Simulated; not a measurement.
# Zr₃N₄ under strain — electric field gradients

The cell is an entry of the Crystallography Open Database (COD), relaxed with PBE at fixed cell and then changed (z compressed by 3 %, ions relaxed).

```
Zr N
1.0
    -3.37000    3.37000    3.26890
     3.37000   -3.37000    3.26890
     3.37000    3.37000   -3.26890
Zr N
6 8
Direct
  0.25000 0.62156 0.37156
  0.37844 0.25000 0.62844
  0.75000 0.87844 0.12844
  0.12156 0.75000 0.87156
  0.62500 0.37500 0.25000
  0.87500 0.12500 0.75000
  0.14417 0.14209 0.14261
  0.85791 0.50052 0.00208
  0.49948 0.00156 0.35739
  0.99844 0.85583 0.49792
  0.35583 0.49844 0.99792
  0.64209 0.64417 0.64261
  0.00052 0.35791 0.50208
  0.50156 0.99948 0.85739
```

Atoms are numbered from 1 in the order listed; like atoms form one site, named after its first atom.

All values are calculated (DFT, PBE, plane waves and PAW, scalar-relativistic, 420 eV cutoff, Γ-centred 6×6×6 k-points, Fermi–Dirac smearing 0.02 eV), not measured.

V_zz is the principal component of the electric field gradient with the largest magnitude, η = (V_xx − V_yy)/V_zz and C_Q = eQV_zz/h.

91Zr: I = 5/2, Q = -176.0 mb; ¹⁴N: I = 1, Q = 20.44 mb. Q values from Pyykkö, Mol. Phys. 116, 1328 (2018).

Question: What field gradients does the calculation give at each kind of site?

Answer: 

```
site  atoms (order as listed)          first shell  V_zz (10²¹ V/m²)     η  C_Q (MHz)
 Zr1               1, 2, 3, 4   8 N at 2.20–2.44 Å              9.83  0.50      -41.8
 Zr5                     5, 6   8 N at 2.25–2.36 Å              4.54  0.00      -19.3
   N   7, 8, 9, 10, 11, 12, …  6 Zr at 2.20–2.44 Å             -0.65  0.97     -0.322
```

An axis of threefold or higher order runs through Zr5, so V_zz lies along it and η is zero.

Without spin–orbit coupling (the program notes it for Zr) the gradients can shift by some per cent, and by up to a factor of two, as the program warns. With a gap of 0.6 eV on this mesh, small gradients can still move by 0.1 × 10²¹ V/m² or more as the k-mesh gets denser. At this changed cell the PBE pressure is 12 GPa. Where η is near 1 the sign of V_zz means little.

Cost: the run behind this (14 atoms in its input) took 36 s (wall time) on 4 threads of Intel Xeon Platinum 8259CL (Skylake/Cascade Lake), with a peak memory of 0.84 GiB. Launch command: `dft run input.yaml --threads 4 --pin off --max-ram 8192MiB --backend cpu --events-out ev --progress --plain --runs-dir out`. The host was shared with other jobs. The program was a development build.
